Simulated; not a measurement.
# BeF$_{2}$, a database entry at a rescaled volume

```xyz
9
Lattice="4.9195 0.0000 0.0000 -2.4597 4.2604 0.0000 0.0000 0.0000 5.4014" Properties=species:S:1:pos:R:3 pbc="T T T"
Be    2.4597    0.0000    0.0000
Be    1.2299    2.1302    1.8005
Be   -1.2299    2.1302    3.6009
F     0.0000    1.7979    2.7007
F     3.3625    0.8989    4.5012
F     0.9027    3.3615    0.9002
F     2.4597    2.4625    2.7007
F    -0.9027    3.3615    4.5012
F     1.5570    0.8989    0.9002
```

Method: LDA, no spin polarisation; PAW, plane waves to 420 eV, 6×6×5 Γ-centred mesh, fermi-dirac occupations (width 0.0381 eV), atoms fixed.

- Forces: The largest is on F5 (and as large on other atoms): 0.13 eV/Å, components (-0.11, 0.07, 0.00). It makes 78° with the line to a nearest neighbour, Be1 at 1.56 Å.
- Electronic structure: The gap is 7.78 eV, indirect (the least direct gap found is 7.86 eV). A semilocal functional usually gives too small a gap.
- Formation energy: -3.44 eV an atom against the elements' usual phases (free molecules for gases, crystals otherwise, with no correction for O₂ or N₂), so it is bound against them; other compounds may still compete. Relaxing would lower it.
- Stress: The pressure is -5.1 GPa (compression positive), so with the atoms held at these fractions the cell would first shrink.
- Band edges: Within 0.7 eV of the edges, the states project mainly on F p (99 %) below the gap and on Be s (71 %) and F s (17 %) above it.
- Charges: Bader charges in e: Be +1.77, F -0.88. In the mean Be gives up most and F takes most.

Origin: a database entry at a rescaled volume.

Run time: the run behind this (9 atoms in its input) needed 83 s of wall time on one thread (processor not recorded). The program was a development build.
